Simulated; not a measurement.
**K₄ZnBi₂: levels and charges under dearer methods**

A database entry relaxed whole under r2SCAN at zero pressure (C222_1, No. 20):

```
K Zn Bi
1.0
     3.13081   -5.29209    0.00000
     3.13081    5.29209    0.00000
     0.00000    0.00000   17.36335
K Zn Bi
8 2 4
Cartesian
  3.7467 3.5515 6.8993
  2.5149 -3.5515 15.5810
  3.7467 -3.5515 10.4640
  2.5149 3.5515 1.7824
  3.8164 0.0000 8.6817
  2.4452 0.0000 0.0000
  3.1308 0.0306 4.3408
  3.1308 -0.0306 13.0225
  3.1308 -3.5337 4.3408
  3.1308 3.5337 13.0225
  3.7947 -3.4602 6.8053
  2.4670 3.4602 15.4869
  3.7947 3.4602 10.5581
  2.4670 -3.4602 1.8764
```

Its volume is 41.10 Å³ an atom, +0.7 % against the entry's 40.82, a measured cell (2014, 293 K).

Single points on this cell with plane-wave PAW DFT (r2SCAN 500 eV, hybrids 420 eV; fermi-dirac occupations of width 0.020 eV; no moments): r2SCAN on a 6×6×2 Γ-centred mesh; r2SCAN with spin-orbit coupling on a 4×4×2 Γ-centred mesh; HSE06 on a 4×4×2 Γ-centred mesh; PBE0 on a 4×4×2 Γ-centred mesh.

Q: What does each level give for gap and charges?

A: The runs give:

| level | gap (eV), or kind | pressure (GPa) | Bader charge of K (e) | Bader charge of Zn (e) | Bader charge of Bi (e) |
| --- | --- | --- | --- | --- | --- |
| r2SCAN | 0.87 | 0.0 | +0.75 | -0.15 | -1.42 |
| r2SCAN with spin-orbit coupling | 0.50 | 0.0 | +0.75 | -0.17 | -1.41 |
| HSE06 | 0.91 | 0.3 | +0.74 | -0.08 | -1.44 |
| PBE0 | 1.47 | 0.2 | +0.74 | -0.08 | -1.45 |

Under r2SCAN the gap is 0.87 eV, over mesh and band path. HSE06 moves it by +0.03 eV and PBE0 by +0.60 eV; PBE0 keeps its exact exchange at long range, which widens the gap over HSE06's by 0.56 eV on their common mesh. Spin-orbit coupling moves the r2SCAN gap by -0.37 eV, which the hybrid values lack.

Caveats: the relaxation kept the start's symmetry; HSE06 is read on its mesh and at the zone's corners, PBE0 on its mesh alone; hybrid pressures are good to a few tenths of a GPa; pressure is positive in compression.

Cost: 5 timed runs behind this (inputs of 14 atoms) needed 84 s to 17 min of wall time each (median 4.9 min), on 4 threads of AMD EPYC 9R45 (Zen 5). Launch command: `dft run input.yaml --threads 4 --pin off --max-ram 10240MiB --backend cpu --events-out ev --progress --plain --runs-dir out`. The hosts were shared, so the times are rough. The program was a development build.
